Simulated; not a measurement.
Crystal: TiP.

```
Ti P
1.0
     4.23391    0.00000    0.00000
    -2.11696    3.66667    0.00000
     0.00000    0.00000    4.87092
Ti P
2 2
Direct
  0.33333 0.66667 0.25000
  0.66667 0.33333 0.75000
  0.66667 0.33333 0.25000
  0.33333 0.66667 0.75000
```

The cell comes from a database or a generator and needn't be the stable form of this composition.

Base run:

* Program: an electronic-structure code
* Functional: PBEsol
* Potentials or basis: built-in PAW
* Cutoff: 420 eV
* Density cutoff: 1680 eV
* k mesh: 7 × 7 × 6
* Occupations: fermi-dirac, width 0.05 eV
* Spin: no spin polarisation
* Hubbard terms: Ti d U = 4 eV

Its results: band gap on the k mesh none (metal or under the smearing width); pressure 0.4 GPa.

Problem. After a change of settings the same cell gave: band gap on the k mesh none (metal or under the smearing width); pressure 4.0 GPa. Which change was it?
A. functional from PBEsol to r2SCAN; cutoff from 420 eV to 500 eV; density cutoff from 1680 eV to 2000 eV; hubbard terms from Ti d U = 4 eV to none; hubbard projectors from ortho-atomic (the default) to none
B. hubbard terms from Ti d U = 4 eV to Ti d U = 6 eV
C. hubbard terms from Ti d U = 4 eV to none; hubbard projectors from ortho-atomic (the default) to none
D. functional from PBEsol to LDA; hubbard terms from Ti d U = 4 eV to none; hubbard projectors from ortho-atomic (the default) to none

Solution. B.

Caveats: U without spin polarisation on a metal has little footing; the PAW data sets come from PBE, with cores solved anew for the run's functional, which leaves a small shift of forces and pressure; the U is typed as a test and isn't derived for this compound.

Not every run made on this cell is shown here.

Cost: 11 timed runs behind this (inputs of 4 atoms) took 6.4 to 16 s of wall time each (median 14 s), on 2 threads of Arm Neoverse V2 or Intel Xeon at 2.5 GHz (Skylake/Cascade Lake). Among them: PBEsol band structure, 6.4 s; LDA band structure, 6.5 s; r2SCAN band structure, 10 s. Launch command: `dft run input.yaml --threads 2 --pin off --max-ram 5632MiB --backend cpu --events-out ev --progress --plain --runs-dir out`. This isn't a like-for-like benchmark. The hosts were shared, so the times are rough. The program was a development build.
